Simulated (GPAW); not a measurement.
A run of GPAW 26.7.0 is set up as follows.

The input run.py:

```python
from ase import Atoms
from ase.eos import EquationOfState
from ase.io import Trajectory
from ase.units import GPa
from gpaw import GPAW, PW

atoms = Atoms(['Ti', 'Si'],
              cell=[[3.798949, 0.0, 0.0],
                    [0.0, 1.806697, 2.139481],
                    [0.0, -1.806697, 2.139481]],
              scaled_positions=[[0.0, 0.044836, 0.044836],
                                [0.5, 0.556664, 0.556664]],
              pbc=True)

traj = Trajectory('eos.traj', 'w')
volumes, energies = [], []
for x in [0.94, 0.96, 0.98, 1.0, 1.02, 1.04, 1.06]:
    a = atoms.copy()
    a.set_cell(atoms.cell * x**(1 / 3), scale_atoms=True)
    calc = GPAW(mode=PW(600),
                xc='MGGA_X_R2SCAN+MGGA_C_R2SCAN',
                kpts={'size': (6, 8, 8), 'gamma': True},
                occupations={'name': 'fermi-dirac', 'width': 0.05},
                nbands=18,
                convergence={'density': 1e-05, 'energy': 1e-05},
                maxiter=150,
                txt=f'eos-{x:.2f}.txt')
    a.calc = calc
    energies.append(a.get_potential_energy(force_consistent=True))
    volumes.append(a.get_volume())
    p = -a.get_stress()[:3].mean() / GPa
    calc.write(f'eos-{x:.2f}.gpw')
    traj.write(a)
    print(f'{x:.2f} {volumes[-1]:10.4f} A^3 {energies[-1]:14.6f} eV {p:9.3f} GPa', flush=True)

v0, e0, B = EquationOfState(volumes, energies, eos='birchmurnaghan').fit()
print(f'V0 = {v0:.4f} A^3, E0 = {e0:.6f} eV, B0 = {B / GPa:.2f} GPa')
```

Potentials or basis: GPAW PAW data sets (gpaw-data 1.2.1), pw.

The run is started by

```bash
$ OMP_NUM_THREADS=1 python run.py
```

(1) Predict the equilibrium volume.

(2) Predict the bulk modulus at fixed shape and positions.

Results:

(1) 14.58 Å³/atom (rough: see the caveat).

(2) 141 GPa (rough).

Caveat: the cell was scaled at fixed shape and fractional positions, which overstates the stiffness of a crystal with free parameters, most of all of layers and chains; the PAW data sets were made with another functional, which shifts forces and pressure a little.

Timing: the r2SCAN equation of state behind this (2 atoms in its input) needed 11 min (wall time) on one thread of Arm Neoverse V1. The host was shared with other jobs, which can slow a run.
